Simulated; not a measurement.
What does this script print? It uses the Python package of the program (0.2.0).

`run_deck.py`
```python
import warnings

import dft as az

warnings.simplefilter("ignore", az.DeckWarning)

config = {
    "crystal": {
        "lattice": [
            [0.0, 3.986526, 3.986526],
            [3.986526, 0.0, 3.986526],
            [3.986526, 3.986526, 0.0],
        ],
        "atoms": [
            {"symbol": "Yb", "position": [0.25, 0.25, 0.25]},
            {"symbol": "Yb", "position": [0.0, 0.0, 0.0]},
            {"symbol": "Al", "position": [0.625, 0.125, 0.625]},
            {"symbol": "Al", "position": [0.625, 0.625, 0.125]},
            {"symbol": "Al", "position": [0.125, 0.625, 0.625]},
            {"symbol": "Al", "position": [0.625, 0.625, 0.625]},
        ],
    },
    "kpoints": {"mp_grid": {"grid": [5, 5, 5]}},
    "hamiltonian": {"xc": "pbe"},
    "scf": {"occupations": {"method": "cold", "width": 0.15}},
    "output": {"forces": True, "stress": True, "eigenvalues": True},
}

planned = az.Session.from_dict(config).plan(threads=1, pin="off")
result = planned.execute()
rep = result.report

energy = rep["free_energy_ev"]
print("YbAl2: {:.6f} eV = {:.6f} Ry = {:.6f} Ha".format(energy, energy / 13.605693, energy / 27.211386))
print("Fermi level {:.4f} eV, {} k-points, {} symmetry operations".format(rep["fermi_energy_ev"], rep["n_kpoints"], rep["n_symmetry_ops"]))

fermi = rep["fermi_energy_ev"]
print("levels less the Fermi level (eV) at the first k-points")
for k, levels in list(zip(rep["kpoints_frac"], rep["eigenvalues_ev"]))[:6]:
    print("k = ({:.3f}, {:.3f}, {:.3f})".format(*k))
    print("   ", " ".join(f"{e - fermi:.3f}" for e in levels))

edges = rep.get("band_edges_ev")
if edges:
    print(f"band edges on the mesh: {edges[0]:.3f} and {edges[1]:.3f} eV, gap {edges[1] - edges[0]:.3f} eV")
else:
    print("no band edges reported (a metal, or a gap too narrow for this smearing); Fermi level", round(rep["fermi_energy_ev"], 3), "eV")

terms = rep["components"]
print({name: round(terms[name], 3) for name in ("e_kinetic", "e_hartree", "e_xc", "e_local", "e_nonlocal")})
```

Output of `python run_deck.py`:
```text
YbAl2: -29742.395035 eV = -2186.025735 Ry = -1093.012867 Ha
Fermi level 10.0057 eV, 10 k-points, 48 symmetry operations
levels less the Fermi level (eV) at the first k-points
k = (0.000, 0.000, 0.000)
    -51.230 -51.201 -23.674 -23.674 -23.674 -23.492 -23.492 -23.492 -9.074 -3.654 -2.592 -2.592 -2.592 -2.180 -2.180 -2.180 -1.508 -1.508 -0.398 -0.226 -0.226 -0.226 -0.163 -0.163 -0.163 -0.154 -0.154 -0.154 -0.128 -0.128 -0.128 -0.101 0.350 2.887 2.887 2.887
k = (0.000, 0.000, 0.200)
    -51.228 -51.203 -23.682 -23.682 -23.675 -23.494 -23.483 -23.483 -8.784 -4.827 -3.122 -3.122 -3.070 -1.869 -1.869 -0.962 -0.910 -0.910 -0.253 -0.224 -0.224 -0.224 -0.188 -0.170 -0.170 -0.138 -0.130 -0.125 -0.125 -0.115 -0.115 -0.061 1.415 1.811 3.007 3.007
k = (0.000, 0.000, 0.400)
    -51.224 -51.207 -23.694 -23.694 -23.677 -23.496 -23.472 -23.472 -8.034 -6.310 -3.520 -3.520 -3.379 -1.612 -1.612 -0.300 -0.300 -0.245 -0.231 -0.231 -0.221 -0.220 -0.194 -0.167 -0.167 -0.149 -0.132 -0.101 -0.101 0.169 0.263 0.263 1.570 2.598 2.598 3.411
k = (0.000, 0.200, 0.200)
    -51.227 -51.204 -23.691 -23.691 -23.658 -23.511 -23.474 -23.474 -8.691 -4.962 -3.335 -3.335 -3.016 -2.231 -1.201 -0.986 -0.986 -0.634 -0.245 -0.235 -0.218 -0.218 -0.192 -0.182 -0.182 -0.170 -0.127 -0.127 -0.094 -0.093 -0.067 -0.067 1.609 2.601 2.652 2.652
k = (0.000, 0.200, 0.400)
    -51.223 -51.208 -23.708 -23.703 -23.645 -23.526 -23.463 -23.460 -8.089 -5.965 -4.340 -3.614 -2.696 -1.845 -1.130 -0.961 -0.320 -0.251 -0.247 -0.228 -0.210 -0.209 -0.190 -0.185 -0.174 -0.171 -0.139 -0.128 -0.109 -0.057 0.401 0.735 1.947 2.392 2.574 2.795
k = (0.000, 0.200, -0.400)
    -51.221 -51.210 -23.718 -23.702 -23.644 -23.528 -23.464 -23.452 -7.625 -6.543 -4.754 -3.656 -2.462 -1.585 -1.272 -0.458 -0.313 -0.298 -0.254 -0.238 -0.205 -0.202 -0.186 -0.179 -0.172 -0.151 -0.138 -0.128 -0.084 0.010 0.367 1.031 1.384 2.204 2.579 3.313
no band edges reported (a metal, or a gap too narrow for this smearing); Fermi level 10.006 eV
{'e_kinetic': 804.53, 'e_hartree': 6354.147, 'e_xc': -487.662, 'e_local': -14295.098, 'e_nonlocal': 1130.098}
```

What to keep in mind:
- Absolute energies stand on the zero of these potentials, so only differences at equal settings mean something. A total without «per atom» is that of the cell as typed.
- Semilocal functionals put the nearly full 4f shell of Yb too close to the Fermi level.
- The energy terms are those on the plane-wave grid, with the one-centre PAW part apart; the terms shown are only some of the summands, so they needn't add up to F.
- The computed bands are complete only to about 2.2 eV above the Fermi level.
- The mesh is modest for a metal, so energies can be off by several to tens of meV an atom and pressures by half a GPa or more; differences at equal mesh fare better.
- Only differences from the Fermi energy are physical; the zero of the scale is a convention.
- This cell is a computed structure, which may not be the phase found in nature.
- Gaps and levels are Kohn-Sham values on a finite set of k-points, without spin-orbit coupling.
- The whole script took 2.1 s on 1 thread of Intel(R) Xeon(R) 6975P-C (Granite Rapids) (shared host), peak memory 0.44 GiB.

(Lines on the test bed's own set-up are left out of the output.)
